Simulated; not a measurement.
What a change of settings does to a run on SnPt

The cell comes from COD entry 1537667, which wasn't checked; take it as a given geometry.

First run: DFT, PBE, PAW with the program's default frozen-core files, scalar-relativistic.

Command: `dft run input.yaml --threads 1 --pin off --max-ram 3072MiB --backend cpu --events-out ev --progress --plain --runs-dir out` The run took 44 s on 1 thread of Arm Neoverse V1, on a shared host, peak memory 0.49 GiB.

```yaml
crystal:
  lattice:
    - [4.1014014761, 0.0, 0.0]
    - [-2.0507007381, 3.5519178694, 0.0]
    - [0.0, 0.0, 5.4405]
  atoms:
    - { symbol: Sn, position: [0.3333333333, 0.6666666667, 0.25] }
    - { symbol: Sn, position: [0.6666666667, 0.3333333333, 0.75] }
    - { symbol: Pt, position: [0.0, 0.0, 0.0] }
    - { symbol: Pt, position: [0.0, 0.0, 0.5] }
kpoints:
  mp_grid: { grid: [9, 9, 6] }
  band_path:
    path:
      - [0.0, 0.0, 0.0]
      - [0.5, 0.0, 0.0]
      - [0.3333333333, 0.3333333333, 0.0]
      - [0.0, 0.0, 0.0]
      - [0.0, 0.0, 0.5]
      - [0.5, 0.0, 0.5]
      - [0.3333333333, 0.3333333333, 0.5]
      - [0.0, 0.0, 0.5]
      - [0.5, 0.0, 0.5]
    npoints: 14
scf:
  occupations: { method: fermi_dirac, width: 0.08 }
hamiltonian:
  xc: pbe
  pseudopotentials: { kind: paw }
output:
  forces: true
  stress: true
  eigenvalues: true
  efg: { contact_densities: true }
  populations: true
  bader: true
  dos: { projected: true, de: 0.2, e_range: [-14, 8] }
  write_density: true
  write_potential: true
  elf: true
  volumetric_format: npy
```

Result: converged; pressure 7.76 GPa; no gap on the k mesh; 6 SCF iterations.

No spin–orbit coupling, which matters for the heavy atoms here.

The input is then changed:

```diff
@@ -24,8 +24,8 @@
     npoints: 14
 scf:
-  occupations: { method: fermi_dirac, width: 0.08 }
+  occupations: { method: methfessel_paxton, width: 0.2 }
 hamiltonian:
   xc: pbe
-  pseudopotentials: { kind: paw }
+  pseudopotentials: { kind: paw_fr }
 output:
   forces: true
@@ -34,9 +34,6 @@
   efg: { contact_densities: true }
   populations: true
-  bader: true
-  dos: { projected: true, de: 0.2, e_range: [-14, 8] }
-  write_density: true
-  write_potential: true
-  elf: true
-  volumetric_format: npy
+magnetization:
+  noncollinear: true
+  spin_orbit: true
```

(1) Predict the outcome of the changed run.

Answers

(1) It converged; pressure 7.36 GPa; no gap on the k mesh; 9 SCF iterations.
